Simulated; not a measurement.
Level of theory: DFT PBE, scalar-relativistic, plane waves, PAW.

Plane waves to 420 eV, a k mesh through Γ of 12×12×12 on the computed 2-atom cell and Gaussian smearing (0.10 eV); no spin polarisation.

```
CELL_PARAMETERS angstrom
0.01499 2.58179 2.54530
2.60166 0.00089 2.55940
2.61193 2.60615 -0.00937
ATOMIC_POSITIONS crystal
Zr 0.99735 0.00704 0.01290
S 0.50265 0.49296 0.48710
```

Problem. Is this geometry at equilibrium? Which atom feels the largest force?

Solution. It isn't. Atom 2 (S) feels (0.58, 0.30, 0.16) eV/Å, 0.668 eV/Å in size, and symmetry-related atoms feel the same size.

Problem. Give all forces and the stress.

Solution.
| atom | Fx | Fy | Fz |
| --- | --- | --- | --- |
| Zr1 | -0.576 | -0.301 | -0.157 |
| S2 | 0.576 | 0.301 | 0.157 |
Stress (GPa, compression positive):
```
 5.50 -0.52 -0.17
-0.52  4.42  0.18
-0.17  0.18  8.44
```

Time and hardware: the PBE single point behind this (2 atoms in its input) needed 42 s of wall time on one thread (processor not recorded). The program was a development build.
